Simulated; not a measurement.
**TaS2: stress in a strained cell**

TaS2 is deformed so: equal xx and yy strain of -1 %. What stress and forces result, by LAPW, PAW and all-electron datasets made for the crystal?

Program: an electronic-structure code. Level of theory: DFT LDA, scalar-relativistic. These are calculated values, not measurements.

## Step 1: Starting point

The structure is trigonal, space group R3m (No. 160). Conventional cell: a = 3.338 Å, b = 3.338 Å, c = 18.985 Å, α = 90.00°, β = 90.00°, γ = 120.00°. Ta (site symmetry 3m) is surrounded by 6 S at 2.47 Å. S (site symmetry 3m) is surrounded by 3 Ta at 2.47 Å.

Structure file:

```
CELL_PARAMETERS angstrom
1.66881 0.96349 6.32841
-1.66881 0.96349 6.32841
0.00000 -1.92698 6.32841
ATOMIC_POSITIONS crystal
Ta 0.16675 0.16675 0.16675
S 0.58181 0.58181 0.58181
S 0.41845 0.41845 0.41845
```

Atoms are numbered in the order of the input: Ta1, S2, S3.

## Step 2: The deformed structure

Space group R3m before, R3m after.

## Step 3: LAPW, all electrons

The input, input.yaml:

```yaml
crystal:
  lattice:
    - [1.6521248856, 0.9538547475, 6.328413583]
    - [-1.6521248856, 0.9538547475, 6.328413583]
    - [0.0, -1.9077094949, 6.328413583]
  atoms:
    - { symbol: Ta, position: [0.16674899, 0.16674899, 0.16674899] }
    - { symbol: S, position: [0.58180508, 0.58180508, 0.58180508] }
    - { symbol: S, position: [0.41844593, 0.41844593, 0.41844593] }
kpoints:
  mp_grid: { grid: [13, 13, 13] }
  band_path:
    path:
      - [0.0, 0.0, 0.0]
      - [-0.5, -0.5, -0.5]
      - [-0.5, -0.1818121635, -0.8181878365]
      - [-0.1818121635, 0.1818121635, -0.5]
      - [0.0, 0.0, -0.5]
      - [0.0, 0.0, 0.0]
      - [0.0, 0.3409060817, -0.3409060817]
      - [-0.3409060817, 0.0, -0.6590939183]
      - [-0.5, 0.0, -0.5]
    npoints: 5
scf:
  occupations: { method: fermi_dirac, width: 0.03 }
hamiltonian:
  xc: lda
  pseudopotentials: { kind: all_electron, lapw: { basis_error: 0.001 } }
output:
  forces: true
  stress: true
  eigenvalues: true
```

Command:

```console
> dft run input.yaml --threads 1 --pin off --max-ram 6144MiB --backend cpu --events-out ev --progress --plain --runs-dir out
```

## Step 4: Frozen-core PAW

The input, input.yaml:

```yaml
crystal:
  lattice:
    - [1.6521248856, 0.9538547475, 6.328413583]
    - [-1.6521248856, 0.9538547475, 6.328413583]
    - [0.0, -1.9077094949, 6.328413583]
  atoms:
    - { symbol: Ta, position: [0.16674899, 0.16674899, 0.16674899] }
    - { symbol: S, position: [0.58180508, 0.58180508, 0.58180508] }
    - { symbol: S, position: [0.41844593, 0.41844593, 0.41844593] }
kpoints:
  mp_grid: { grid: [13, 13, 13] }
scf:
  occupations: { method: fermi_dirac, width: 0.03 }
hamiltonian:
  xc: lda
  pseudopotentials: { kind: paw }
output:
  forces: true
  stress: true
  eigenvalues: true
  efg: { contact_densities: true }
```

## Step 5: Datasets made for this crystal

input.yaml: that of step 4 with these lines changed.

```diff
@@ -15,3 +15,3 @@
   xc: lda
-  pseudopotentials: { kind: paw }
+  pseudopotentials: { kind: all_electron, datasets: crystal }
 output:
```

(Steps that only read results are left out.)

What does the calculation give? Wanted: pressure; largest shear or deviatoric stress.

As calculated:

```
                                 quantity                                              value
                                 pressure  LAPW -2.98, PAW -2.99, crystal datasets -2.99 GPa
largest shear or deviatoric stress (LAPW)                                           0.29 GPa
```

In words: The largest part of the stress beyond the pressure is 0.29 GPa in size, in the zz component; the atoms are carried along and not relaxed. No run of the undeformed cell stands beside it, so the pressure holds what the given cell had before the change. PAW: stress within 0.02 GPa of LAPW, forces within 2 meV/Å. Crystal datasets: stress within 0.01 GPa of LAPW, forces within 1 meV/Å. Spin-orbit coupling is left out, though the cell holds Ta; in elements this heavy it can shift bands and gaps by tenths of an eV.

Cost: 3 timed runs behind this (inputs of 3 atoms) took 38 s to 7.6 min of wall time each, on one thread of Arm Neoverse N1. The hosts were shared, and the program was a development build.
